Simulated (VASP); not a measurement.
# VO2 under changes of volume

One of the cells (12.583 Å³/atom); the others are scaled copies at fixed shape and fractional positions:

```
V O
1.0
     2.52871   -1.54375    0.00000
     2.52871    1.54375    0.00000
    -1.56319    0.00000    4.83504
V O
1 2
Direct
  0.00000 0.00000 0.00000
  0.26167 0.26167 0.79892
  0.73833 0.73833 0.20108
```

The cell comes from a database or a generator and needn't be the stable form of this composition.

```yaml
Program: VASP 6.6.1
Functional: PBEsol
Potentials_or_basis: VASP PAW PBE potentials, release 64 (V_sv, O)
Cutoff: 520 eV
k_mesh: 10 × 10 × 6
Occupations: fermi-dirac, width 0.05 eV
Spin: collinear spin, ferromagnetic start
Starting_moments: "[2.0, 0.0, 0.0] μB"
```

```csv
volume (Å³/atom),energy over the lowest point (meV/atom),pressure (GPa),largest force (eV/Å)
11.596,0.00,-1.7,0.564
11.843,5.40,-5.7,0.459
12.090,?,?,?
12.583,54.08,-15.3,0.982
12.830,79.23,-17.8,1.201
13.077,108.06,-20.0,1.410
```

Problem. What does the run at 12.090 Å³/atom give?

Solution. Energy over the lowest point 16.62 meV/atom; pressure -9.2 GPa; largest force 0.560 eV/Å.

Worked out: A Birch-Murnaghan fit of order 3 (a polynomial in V^(-2/3)) to the other rows has its minimum at 11.51 Å³/atom, just outside them, with B0 = V·E''(V) = 207 GPa and B' = 4.5 at fixed shape and positions, which overstates the stiffness. It gives 16.65 meV/atom at 12.090 Å³/atom, against the run's 16.62, and -dE/dV = -9.0 GPa, against -9.2.

Energies are extrapolated to zero smearing.

Caveats: the PAW data sets were made with another functional, which shifts forces and pressure a little.

Time and hardware: 6 timed runs behind this (PBEsol equation of state; inputs of 3 atoms) took 2 to 2.2 min of wall time each (median 2 min), on one MPI rank of Intel Xeon 6975P-C (Granite Rapids). Launch command: `mpirun -np 1 vasp_std > vasp.out`. The hosts were shared with other jobs, which can slow a run.
